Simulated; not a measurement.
## Varying the input for Y2SeO2

The reference input for the program (plane-wave DFT with PAW):

```yaml
crystal:
  lattice:
    - [3.8305997864, 0.0, 0.0]
    - [-1.9152998932, 3.3173967267, 0.0]
    - [0.0, 0.0, 6.7994962]
  atoms:
    - { symbol: "Y", position: [0.33333333, 0.66666667, 0.29100557] }
    - { symbol: "Y", position: [0.66666667, 0.33333333, 0.70899443] }
    - { symbol: Se, position: [0.0, 0.0, 0.0] }
    - { symbol: O, position: [0.33333333, 0.66666667, 0.62565032] }
    - { symbol: O, position: [0.66666667, 0.33333333, 0.37434968] }
basis:
  ecutwfc: 420
kpoints:
  mp_grid: { grid: [6, 6, 2] }
hamiltonian:
  xc: pbe
scf:
  occupations: { method: gaussian, width: 0.1 }
output:
  forces: true
  stress: true
  eigenvalues: true
```

Command:

```bash
dft run input.yaml --threads 1 --pin off --max-ram 1331MiB --backend cpu --events-out ev --progress --plain --runs-dir out
```

The run converges in 7 SCF iterations on 14 irreducible k-points: pressure 1.54 GPa, largest force 0.041 eV/Å, gap on the sampled k-points 2.17 eV.

These settings were drawn at random to show what each does; none of the numbers is a converged property of the crystal. Each trial's input is given as a difference from the reference's; energies are extrapolated to zero smearing where there is one, and pressure is positive in compression. Charged cells sit in a uniform background, and their pressures hang on that convention.

Trial 1:

```diff
 crystal:
+  symmetry: { tolerance: 0.01 }
 basis:
-  ecutwfc: 420
+  ecutwfc: 650
 kpoints:
-  mp_grid: { grid: [6, 6, 2] }
+  mp_grid: { kspacing: 1.3 }
 hamiltonian:
-  xc: pbe
+  xc: pbesol
```

The run converges in 7 SCF iterations on 2 irreducible k-points: pressure -1.36 GPa, largest force 0.174 eV/Å, gap on the sampled k-points 2.35 eV.

Trial 2:

```diff
 scf:
-  occupations: { method: gaussian, width: 0.1 }
+  occupations: { method: fermi_dirac, width: 0.0022 }
```

The run converges in 7 SCF iterations on 14 irreducible k-points: the reference's energy to 0.01 meV per atom, pressure 1.54 GPa, largest force 0.041 eV/Å, gap on the sampled k-points 2.17 eV.

Trial 3:

```diff
 basis:
-  ecutwfc: 420
+  ecutwfc: 560
 scf:
-  occupations: { method: gaussian, width: 0.1 }
+  occupations: { method: fermi_dirac, width: "0.01 Ry" }
```

The run converges in 7 SCF iterations on 14 irreducible k-points: energy 2.19 meV per atom below the reference, pressure 1.53 GPa, largest force 0.040 eV/Å, gap on the sampled k-points 2.17 eV.

Trial 4 (volume scaled):

```diff
 crystal:
   lattice:
-    - [3.8305997864, 0.0, 0.0]
-    - [-1.9152998932, 3.3173967267, 0.0]
-    - [0.0, 0.0, 6.7994962]
+    - [3.8203574921, 0.0, 0.0]
+    - [-1.910178746, 3.3085266397, 0.0]
+    - [0.0, 0.0, 6.7813156421]
 basis:
-  ecutwfc: 420
+  ecutwfc: 270
 kpoints:
+  band_path: { path: [VBM, CBM], npoints: 5 }
 scf:
-  occupations: { method: gaussian, width: 0.1 }
+  occupations: { method: gaussian }
```

The run converges in 7 SCF iterations on 14 irreducible k-points: energy 466 meV per atom above the reference, pressure 2.62 GPa, largest force 0.124 eV/Å, gap on the sampled k-points 2.17 eV. It warns that the cutoff lies under the recommended one, 420 eV for these potentials.

Trial 5:

```diff
 hamiltonian:
-  xc: pbe
+  xc: rpbe
 scf:
-  occupations: { method: gaussian, width: 0.1 }
+  occupations: { method: tetrahedron }
+  max_iter: 30
+  convergence: { dr2_threshold: "1e-7 eV" }
```

The run converges in 7 SCF iterations on 14 irreducible k-points: pressure 4.51 GPa, largest force 0.133 eV/Å, gap on the sampled k-points 2.29 eV. It warns that the printed bands weren't solved further after the SCF; that the SCF threshold is loose for the stress; that forces and stress under tetrahedra may miss the energy's slope. Forces of RPBE on these PAW sets can be off by 10 %.

Trial 6:

```diff
+total_charge: 0.5
 basis:
-  ecutwfc: 420
+  ecutwfc: 390
```

The run converges in 8 SCF iterations on 14 irreducible k-points: pressure 5.66 GPa (with the neutralising background of the charged cell), largest force 1.035 eV/Å, no gap. It warns that the cutoff lies under the recommended one, 420 eV for these potentials.

Wall times with 5 atoms in the input: PBEsol single point, 2.8 s; RPBE single point, 4.3 s; PBE single point (5 runs), 4 to 10 s each. They ran on one thread (processor not recorded). Each time covers all that its run computed. The program was a development build.
